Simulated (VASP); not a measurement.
The system is Ac.

```xyz
1
Lattice="0.0000 2.6555 2.6555 2.6555 0.0000 2.6555 2.6555 2.6555 0.0000" Properties=species:S:1:pos:R:3 pbc="T T T"
Ac    0.0000    0.0000    0.0000
```

Base run:

```yaml
Program: VASP 6.6.1
Functional: PBE
Potentials_or_basis: VASP PAW PBE potentials, release 64 (Ac)
Cutoff: 520 eV
k_mesh: 11 × 11 × 11
Occupations: fermi-dirac, width 0.05 eV
Spin: no spin polarisation
```

Its results: band gap on the k mesh none (metal or under the smearing width); pressure 6.5 GPa.

**Question.** The run is repeated on the same cell with these changes: functional from PBE to PBEsol; further incar settings from ALGO = Normal; EDIFF = 1e-06; NBANDS = 12 to ALGO = Fast; EDIFF = 1e-07; NBANDS = 12. What comes out?

**Answer.** Band gap on the k mesh none (metal or under the smearing width); pressure 4.1 GPa.

Caveats: spin-orbit coupling is left out, which moves the levels of the heavy elements; the PAW data sets were made with another functional, which shifts forces and pressure a little (some runs).

Wall times: PBE single point, 14 s; PBEsol single point, 29 s. They ran on one MPI rank of Intel Xeon Platinum 8488C (Sapphire Rapids). Launch command: `mpirun -np 1 vasp_std > vasp.out`. Each time covers all that its run computed. The hosts were shared with other jobs, which can slow a run.
